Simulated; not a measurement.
# Calculated ¹⁸¹Ta nuclear quadrupole resonance for Ta2O5

Cell: a computed structure from the Materials Project (it need not be an observed phase), ions relaxed with PBE at fixed cell.

```cif
data_structure
_symmetry_space_group_name_H-M 'P 1'
_symmetry_Int_Tables_number 1
_cell_length_a 5.9983
_cell_length_b 10.4070
_cell_length_c 3.6819
_cell_angle_alpha 90.000
_cell_angle_beta 90.000
_cell_angle_gamma 90.000
_cell_volume 229.84
loop_
_atom_site_label
_atom_site_type_symbol
_atom_site_fract_x
_atom_site_fract_y
_atom_site_fract_z
_atom_site_occupancy
Ta1 Ta 0.20873 0.86100 0.50000 1
Ta2 Ta 0.79127 0.13900 0.50000 1
Ta3 Ta 0.70873 0.63900 0.50000 1
Ta4 Ta 0.29127 0.36100 0.50000 1
O5 O 0.28242 0.89938 0.00000 1
O6 O 0.71758 0.10062 0.00000 1
O7 O 0.78242 0.60062 0.00000 1
O8 O 0.21758 0.39938 0.00000 1
O9 O 0.51950 0.77601 0.50000 1
O10 O 0.48050 0.22399 0.50000 1
O11 O 0.01950 0.72399 0.50000 1
O12 O 0.98050 0.27601 0.50000 1
O13 O 0.00000 0.00000 0.50000 1
O14 O 0.50000 0.50000 0.50000 1
```

Atoms are numbered from 1 in the order listed; like atoms form one site, named after its first atom.

All values are calculated (DFT, PBE, plane waves and PAW (field gradients read without the response of the frozen cores, which leaves them typically 4 to 6 % off), scalar-relativistic, 420 eV cutoff, Γ-centred 4×3×7 k-points, Fermi–Dirac smearing 0.02 eV), not measured.

¹⁸¹Ta: I = 7/2, Q = 3170 mb (year-2017 value). Static lattice, zero field.

(1) The simulated lines lie at 283.8, 310.4, 491.0, 594.1 MHz. What are |C_Q|, η and |V_zz| at Ta?

## Answers

(1) For I = 7/2 and η = 0 the lines are |C_Q|/14 times 1, 2 and 3; η shifts the lowest up most. At large η the states mix, and weaker lines appear at sums of the main ones; lines under 5 % of the strongest are left out. Here |C_Q| = 2356 MHz, η = 0.52 and |V_zz| = 30.7 × 10²¹ V/m². The calculation gives V_zz positive; the lines don't show the sign. The site has 5 O at 1.82–2.06 Å.

At Ta V_zz points along its shortest bond, to O (within 3°).

Without spin–orbit coupling the gradients at and beside Ta can be off by some per cent, at some sites by more.

The relaxation (3 steps) took 57 s of wall time (56 s of CPU time) and 0.7 GiB at its peak, on 1 thread of Intel Xeon Platinum 8488C (Sapphire Rapids) (x86_64; 16 cores open to the job, memory cap 3.0 GiB, no GPU), a shared host with a load of 0.3 a core.
